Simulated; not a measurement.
# Nb2O5 (C2/m): relaxation of the atoms with PBE

Aim: the relaxation of the atoms of Nb2O5 with PBE.

Program: an electronic-structure code. These are calculated values, not measurements. Logs are shortened: lines on timing, memory, paths and dates and some standing lists are left out, and cuts for length are marked.

## (1) The cell of the first run

Symmetry: C2/m, No. 12, monoclinic system. The conventional cell has a = 13.138 Å, b = 3.859 Å, c = 4.019 Å, α = 90.00°, β = 90.85°, γ = 90.00°. Around Nb (site symmetry m) lie 4 O at 1.80 to 2.01 Å. O (site symmetry m) is surrounded by 3 Nb at 2.01 to 2.24 Å. O (site symmetry 2/m) has 2 Nb at 1.94 Å as nearest neighbours. Around O (site symmetry m) lie 1 Nb at 1.80 Å.

The cell comes from a database or a generator and needn't be the stable form of this composition.

## (2) Relaxation of the atoms, PBE (strained by +1 %)

input.yaml

```yaml
crystal:
  lattice:
    - [6.5687801674, -1.9294121456, 0.0]
    - [6.5687801674, 1.9294121456, 0.0]
    - [-0.0594303396, 0.0, 4.0181868313]
  atoms:
    - { symbol: Nb, position: [0.14652102, 0.14652102, 0.06806072] }
    - { symbol: Nb, position: [0.85347898, 0.85347898, 0.93193928] }
    - { symbol: O, position: [0.31489838, 0.31489838, 0.99456797] }
    - { symbol: O, position: [0.68510162, 0.68510162, 0.00543203] }
    - { symbol: O, position: [0.0, 0.0, 0.0] }
    - { symbol: O, position: [0.149038, 0.149038, 0.51562655] }
    - { symbol: O, position: [0.850962, 0.850962, 0.48437345] }
hamiltonian:
  xc: pbe
  pseudopotentials: { kind: paw }
kpoints:
  mp_grid: { grid: [5, 5, 5] }
scf:
  occupations: { method: fermi_dirac, width: 0.05 }
output:
  forces: true
  stress: true
  eigenvalues: true
  write_density: true
  write_potential: true
  elf: true
  volumetric_format: npy
relax:
  f_tol: 0.01
  max_steps: 40
```

Potentials or basis: built-in PAW.

Started as:

```sh
> dft run input.yaml --threads 4 --pin off --max-ram 11264MiB --backend cpu --events-out ev --progress --plain --runs-dir out
```

Log:

```text
Warning: output.stress: scf.convergence.dr2_threshold = 1e-7 eV (the SCF's general default) is looser than the 7e-10 eV advised for a printed stress (1e-10 eV for each atom of the cell: 7). What an SCF threshold leaves in a stress goes as its square root, and in the free energy as the threshold itself, and one threshold admits the most on a small cell: of the crystals measured, under no hybrid functional and no lock of the moments, on runs that ended without the residual-converged pass, on stresses that held no estimate of that error, the worst erred by over 100 MPa in a component at 1e-7 eV an atom and by under 5 at 1e-10. Every solve of this run answers to scf.convergence.dr2_threshold, and the tensor of one is reported: a single SCF on the reported geometry and on this run's grids (its basis.xc_grid and basis.ecutrho_ratio typed), with scf.convergence.dr2_threshold at 7e-10 eV or tighter, prints it and tightens no other solve. Else set scf.convergence.dr2_threshold to 7e-10 eV or tighter. The threshold is an SCF's pass mark: one that does not reach it within its budget of iterations ends unconverged, or closes short of it on a stop that the run arms, and scf.convergence.dr2_threshold's page says what that costs each kind of run
Warning: RAYON_NUM_THREADS=4 ignored (pool sized by the plan → 4); use --threads N
Engine: dft, x86_64-unknown-linux-gnu
Pseudopotentials: kind: paw
Pseudopotential: Nb, paw, valence charge 13, recommended cutoff 420 eV (normal), Nb.paw
Pseudopotential: O, paw, valence charge 6, recommended cutoff 420 eV (normal), O.paw
Functional definition: PBE
  parameter kappa = 0.804
  parameter beta = 0.06672455060314922
  exchange = pbe_x(kappa = kappa, mu = beta*pi^2/3)
  correlation = pbe_c(beta = beta)
Crystal: 7 atoms, lattice volume = 101.852 Å³
Basis set: ecut = 420 eV, 2005 PW (Γ), exchange–correlation on 96×96×54 points (8 copies of the dense FFT grid, shifted against one another)
Bands: 35, of which v1, the nominal top of the filled ones, is band 28 counted from 1 (27 counted from 0)
Symmetry: 4 space group operations
Space group: C2/m (ITA 12), of the structure as read, at distance tolerance 4.7e-5 Å
k-points: 39 of 125
Non-local potential: Nb, projectors of the file, l = 0: 3, l = 1: 2, l = 2: 2, l = 3: 1
Non-local potential: O, projectors of the file, l = 0: 2, l = 1: 2, l = 2: 1
PAW form: soft (Blöchl's): semilocal exchange-correlation on the pseudo side does not see the compensation charge
PAW one-centre angular grid: Nb, 590 points (default); XC on 64 Gauss nodes
PAW one-centre angular grid: O, 110 points (default); XC on 64 Gauss nodes
Initial density: superposition of atomic densities (neutral atoms: chi_scale 0, normalization atom), corrected by the library's trained network
Initial wavefunctions: pseudopotential atomic-orbital guess
Functional: x = pbe(κ = 0.804, μ = 0.2195149727645171), c = pbe(β = 0.06672455060314922)
SCF iter   1: F=—  HF=-11947.994845 eV  |F-HF|=—  |Δ(HF+E_count)|=         —  Δρ=3.96e-3  dr2=1.16e-2  ethr=1.77e-3  ⟨swp⟩=6.2  Hψ=5498  notcnv=0
preconditioner: auto → Resta (q_TF=auto, 2.469 Å⁻¹)  ε∞=6.0  [insulator: Δε(μ)=2.284 eV  Ē_g=10.394 eV  σ=0.050 eV  W_gap=1.00  n_scr=28 (ndim 8)  ℏωp=23.3 eV  f_vac=0.169  D(μ)=0.00/eV (n_scr^D=0)  ε∞_Penn≈6.0]
SCF iter   2: F=—  HF=-11947.995389 eV  |F-HF|=—  |Δ(HF+E_count)|=   5.44e-4  Δρ=2.01e-3  dr2=2.40e-3  ethr=2.08e-5  ⟨swp⟩=2.1  Hψ=2426  notcnv=0  defer=3
SCF iter   3: F=—  HF=-11947.995354 eV  |F-HF|=—  |Δ(HF+E_count)|=   3.55e-5  Δρ=9.99e-4  dr2=5.46e-4  ethr=4.29e-6  ⟨swp⟩=2.1  Hψ=1939  notcnv=0  defer=3
SCF iter   4: F=—  HF=-11947.995652 eV  |F-HF|=—  |Δ(HF+E_count)|=   2.98e-4  Δρ=4.70e-4  dr2=1.70e-4  ethr=9.75e-7  ⟨swp⟩=2.7  Hψ=2070  notcnv=0  defer=3
SCF iter   5: F=—  HF=-11947.995713 eV  |F-HF|=—  |Δ(HF+E_count)|=   6.15e-5  Δρ=1.42e-4  dr2=1.63e-5  ethr=3.03e-7  ⟨swp⟩=2.1  Hψ=1966  notcnv=0  defer=3
SCF iter   6: F=-11947.995726 eV  HF=-11947.995724 eV  |F-HF|=1.45e-6  |Δ(HF+E_count)|=   1.12e-5  Δρ=3.47e-5  dr2=1.40e-6  ethr=4.46e-9  ⟨swp⟩=11.6  Hψ=11075  notcnv=0
SCF 1 converged in 6 iterations: F = -11947.995726 eV  dr2 = 1.40e-6
relax step   1: F+E_penalty+E_count = -11947.99572591 eV  Δ(F+E_penalty+E_count) = +0.000e0 eV  max|allowed force component| = 5.528e-1 eV/Å  Δτ_max = 0.0000 Å  (6 SCF iters, dr2 threshold 2.50e-6 eV, accepted)
Initial density: handed on by an earlier stage of this run
Initial wavefunctions: those handed on with the density
iter 1 solved again at ethr=6.66e-5 eV; its pass at ethr=3.10e-3 eV (dr2=3.73e-2 eV) is discarded
[... 14 lines left out ...]
SCF iter   5: F=-11948.017500 eV  HF=-11948.017501 eV  |F-HF|=5.76e-7  |Δ(HF+E_count)|=   1.04e-7  Δρ=3.09e-5  dr2=1.10e-6  ethr=3.26e-9  ⟨swp⟩=13.7  Hψ=10429  notcnv=0
SCF 3 converged in 5 iterations: F = -11948.017500 eV  dr2 = 1.10e-6
relax step   3: F+E_penalty+E_count = -11948.01750017 eV  Δ(F+E_penalty+E_count) = -1.225e-3 eV  max|allowed force component| = 9.863e-2 eV/Å  Δτ_max = 0.0069 Å  (5 SCF iters, dr2 threshold 1.83e-6 eV, accepted)
SCF iter   1: F=—  HF=-11948.018439 eV  |F-HF|=—  |Δ(HF+E_count)|=         —  Δρ=7.21e-4  dr2=2.01e-4  ethr=3.33e-6  ⟨swp⟩=2.1  Hψ=3199  notcnv=0  defer=50
preconditioner: auto → Resta (q_TF=auto, 2.469 Å⁻¹)  ε∞=5.9  [insulator: Δε(μ)=2.412 eV  Ē_g=10.482 eV  σ=0.050 eV  W_gap=1.00  n_scr=28 (ndim 8)  ℏωp=23.3 eV  f_vac=0.170  D(μ)=0.00/eV (n_scr^D=0)  ε∞_Penn≈5.9]
SCF iter   2: F=—  HF=-11948.017947 eV  |F-HF|=—  |Δ(HF+E_count)|=   4.93e-4  Δρ=3.65e-4  dr2=6.07e-5  ethr=3.60e-7  ⟨swp⟩=2.4  Hψ=2222  notcnv=0  defer=50
SCF iter   3: F=—  HF=-11948.017949 eV  |F-HF|=—  |Δ(HF+E_count)|=   2.02e-6  Δρ=1.79e-4  dr2=2.30e-5  ethr=1.08e-7  ⟨swp⟩=2.0  Hψ=1898  notcnv=0  defer=50
SCF iter   4: F=—  HF=-11948.017945 eV  |F-HF|=—  |Δ(HF+E_count)|=   3.51e-6  Δρ=3.51e-5  dr2=1.65e-6  ethr=4.10e-8  ⟨swp⟩=2.0  Hψ=1928  notcnv=0  defer=50
SCF iter   5: F=-11948.017945 eV  HF=-11948.017945 eV  |F-HF|=3.71e-7  |Δ(HF+E_count)|=   3.24e-7  Δρ=2.52e-5  dr2=6.58e-7  ethr=1.66e-9  ⟨swp⟩=13.2  Hψ=10317  notcnv=0
SCF 4 converged in 5 iterations: F = -11948.017945 eV  dr2 = 6.58e-7
relax step   4: F+E_penalty+E_count = -11948.01794502 eV  Δ(F+E_penalty+E_count) = -4.448e-4 eV  max|allowed force component| = 4.875e-3 eV/Å  Δτ_max = 0.0052 Å  (5 SCF iters, dr2 threshold 9.30e-7 eV, accepted)
iter 1 solved again at ethr=1.50e-9 eV; its pass at ethr=3.10e-3 eV (dr2=8.38e-7 eV) is discarded
SCF iter   1: F=—  HF=-11948.018419 eV  |F-HF|=—  |Δ(HF+E_count)|=         —  Δρ=3.04e-5  dr2=8.32e-7  ethr=1.50e-9  ⟨swp⟩=1.2  Hψ=3674  notcnv=0
preconditioner: auto → Resta (q_TF=auto, 2.469 Å⁻¹)  ε∞=5.9  [insulator: Δε(μ)=2.415 eV  Ē_g=10.484 eV  σ=0.050 eV  W_gap=1.00  n_scr=28 (ndim 8)  ℏωp=23.3 eV  f_vac=0.170  D(μ)=0.00/eV (n_scr^D=0)  ε∞_Penn≈5.9]
SCF iter   2: F=—  HF=-11948.017945 eV  |F-HF|=—  |Δ(HF+E_count)|=   4.73e-4  Δρ=1.73e-5  dr2=3.20e-7  ethr=1.48e-9  ⟨swp⟩=2.8  Hψ=2480  notcnv=0
SCF iter   3: F=-11948.017945 eV  HF=-11948.017945 eV  |F-HF|=4.18e-8  |Δ(HF+E_count)|=   2.40e-8  Δρ=7.25e-6  dr2=6.94e-8  ethr=1.79e-10  ⟨swp⟩=6.8  Hψ=8612  notcnv=0
SCF 5 converged in 3 iterations: F = -11948.017945 eV  dr2 = 6.94e-8
relax step   5: F+E_penalty+E_count = -11948.01794538 eV  Δ(F+E_penalty+E_count) = -3.621e-7 eV  max|allowed force component| = 4.850e-3 eV/Å  Δτ_max = 0.0000 Å  (3 SCF iters, accepted)
SCF converged after 3 iterations
Free energy (F): -11948.017945 eV
Harris-Foulkes:  -11948.017945 eV  (|F-HF|=4.18e-8)
Internal energy: -11948.017945 eV  (E = F + TS)
E sigma→0 (E₀):  -11948.017945 eV
Fermi energy:    7.026099 eV
--- Per-component energies (eV) ---
  E_band       = -505.721604
  E_kinetic    = 1656.736914
  E_local      = -4781.059987  (includes V_loc(G=0)·N_el)
  E_nonlocal   = 469.155516
  E_hartree    = 1715.690115
  E_xc         = -717.590623
  E_vxc        = -892.923574  (∫ρ·V_xc dr)
  E_paw        = -6933.423482  (= ΣΔE_a)
  E_vpaw       = -389.018885  (= ΣTr[D̂ρ^β])
  E_aug_tail   = 0.012209  (compensation charges beyond the density's cutoff)
  E_ewald      = -3357.538608
  E_smearing   = -0.000000  (= −TS)
  E_closure    = 0.000000  (closes the sum)
  Σ components = -11948.017945   (vs F -11948.017945, Δ=0.00e0)
--- Forces (eV/Å), atoms counted from 1 ---
  atom   1  Nb    -0.00298443     0.00000000     0.00368838
  atom   2  Nb     0.00298443    -0.00000000    -0.00368838
  atom   3  O     -0.00485025    -0.00000000     0.00298552
  atom   4  O      0.00485025     0.00000000    -0.00298552
  atom   5  O     -0.00000000     0.00000000     0.00000000
  atom   6  O      0.00230243    -0.00000000    -0.00399536
  atom   7  O     -0.00230243     0.00000000     0.00399536
  max |Σ_I F_I| component: 1.30e-18 eV/Å
--- Stress (GPa, compression-positive) ---
       -3.643898       0.000000       0.189845
        0.000000      -2.811086       0.000000
        0.189844       0.000000      -0.666528
  P = ⅓ Tr σ = -2.3738 GPa (-23.738 kbar)
--- Band table (eV; the first three rows and the last of 39) ---
  k-point 0: bands = ["-48.9362", "-48.9182", "-25.2574", "-25.1282", "-25.1165", "-25.0321", "-24.9772", "-24.9748", "-11.7190", "-11.1308", "-10.5701", "-10.5164", "-10.4921", "1.4792", "1.5412", "1.5951", "3.1354", "3.1482", "3.6789", "3.8815", "3.9727", "4.2297", "4.4141", "4.4644", "4.6230", "4.8457", "4.9421", "5.1077", "8.3833", "8.6991", "8.9232", "10.1485", "10.3701", "11.0272", "11.2674"]
  k-point 1: bands = ["-48.9355", "-48.9176", "-25.2558", "-25.1686", "-25.1551", "-25.0306", "-24.9765", "-24.9735", "-11.6843", "-11.1186", "-10.5345", "-10.2541", "-10.1704", "1.4311", "1.5244", "1.5577", "2.3879", "2.8050", "3.1180", "3.2671", "3.7216", "3.9278", "4.1783", "4.2837", "4.5240", "4.6330", "4.7038", "5.1735", "8.8924", "9.3355", "9.5814", "10.4626", "10.5473", "11.0533", "11.7856"]
  k-point 2: bands = ["-48.9345", "-48.9167", "-25.2545", "-25.2329", "-25.2154", "-25.0281", "-24.9750", "-24.9714", "-11.6449", "-11.1050", "-10.5253", "-9.6996", "-9.5832", "0.9296", "1.3096", "1.4923", "1.5494", "1.6731", "2.1046", "2.9852", "3.3719", "3.8015", "3.8500", "3.8804", "4.2161", "4.6489", "4.7086", "5.6222", "9.4239", "10.2610", "10.5674", "11.0484", "11.1856", "11.1901", "12.4036"]
  k-point 38: bands = ["-48.9300", "-48.9188", "-25.2322", "-25.2267", "-25.1514", "-25.1258", "-25.0468", "-24.9976", "-11.2362", "-10.9423", "-10.5702", "-9.6686", "-9.5967", "0.7462", "0.7839", "1.2243", "1.3435", "2.1184", "2.2622", "2.5154", "3.2961", "3.3784", "3.6657", "3.9867", "4.2258", "5.1821", "5.2920", "5.6339", "8.8667", "9.9763", "10.3371", "10.6668", "10.8335", "11.2791", "11.5541"]
--- Relaxed structure (5 steps of the walk, 5 accepted, 0 SCFs on fresh bases) ---
  F+E_penalty+E_count = -11948.01794538 eV   max|allowed force component| = 4.850e-3 eV/Å
  atoms:
    - { symbol: Nb, position: [0.14558457350893111, 0.14558457350893111, 0.06154183059016173] }
    - { symbol: Nb, position: [0.8544154264910688, 0.8544154264910688, 0.9384581694098383] }
    - { symbol: O, position: [0.31508869674895, 0.31508869674895, 0.9976035962555657] }
    - { symbol: O, position: [0.68491130325105, 0.68491130325105, 0.0023964037444342257] }
    - { symbol: O, position: [-8.315668264908212e-21, -8.315668264908212e-21, 2.466959848604971e-19] }
    - { symbol: O, position: [0.14750420241379122, 0.14750420241379122, 0.5049754663191034] }
    - { symbol: O, position: [0.8524957975862086, 0.8524957975862086, 0.4950245336808965] }
```

It took 54 s on 4 threads of Intel Xeon at 2.50GHz (Skylake/Cascade Lake), shared host; peak memory 0.52 GiB.

What came out:

* Free energy: -11948.0179 eV
* Energy gained by relaxing: 3.2 meV/atom
* Ionic steps: 5
* Pressure after relaxing: -2.4 GPa
* Largest force after relaxing: 0.006 eV/Å
* Band gap on the k mesh: 2.41 eV, indirect (least direct gap 2.92 eV)

Forces in eV/Å, atoms in the order of the input:
```
Nb  -0.003  0.000  0.004
Nb   0.003  0.000 -0.004
O   -0.005  0.000  0.003
O    0.005  0.000 -0.003
O    0.000  0.000  0.000
O    0.002  0.000 -0.004
O   -0.002  0.000  0.004
```

The path:
| step | energy change (eV) | largest force (eV/Å) |
| --- | --- | --- |
| 1 | 0.0000 | 0.5543 |
| 2 | -0.0206 | 0.1810 |
| 3 | -0.0218 | 0.0987 |
| 4 | -0.0222 | 0.0057 |
| 5 | -0.0222 | 0.0057 |

Final structure:
```
CELL_PARAMETERS angstrom
6.56878 -1.92941 0.00000
6.56878 1.92941 0.00000
-0.05943 0.00000 4.01819
ATOMIC_POSITIONS crystal
Nb 0.14558 0.14558 0.06154
Nb 0.85442 0.85442 0.93846
O 0.31509 0.31509 0.99760
O 0.68491 0.68491 0.00240
O 0.00000 0.00000 0.00000
O 0.14750 0.14750 0.50498
O 0.85250 0.85250 0.49502
```

Levels at points of the mesh, in eV from the valence-band top:
```
           k point  band 24  band 25  band 26  band 27  band 28  band 29  band 30  band 31  band 32  band 33
(0.00, 0.00, 0.00)    -1.30    -1.14    -0.92    -0.82    -0.66     2.62     2.93     3.16     4.38     4.60
```

Caveat: odd divisions of the mesh miss points on the zone boundary, where band edges often lie, so the gap on the mesh can be too wide; the pressure holds a Pulay correction of +0.6 GPa for the finite cutoff; the thresholds are loose for stress.
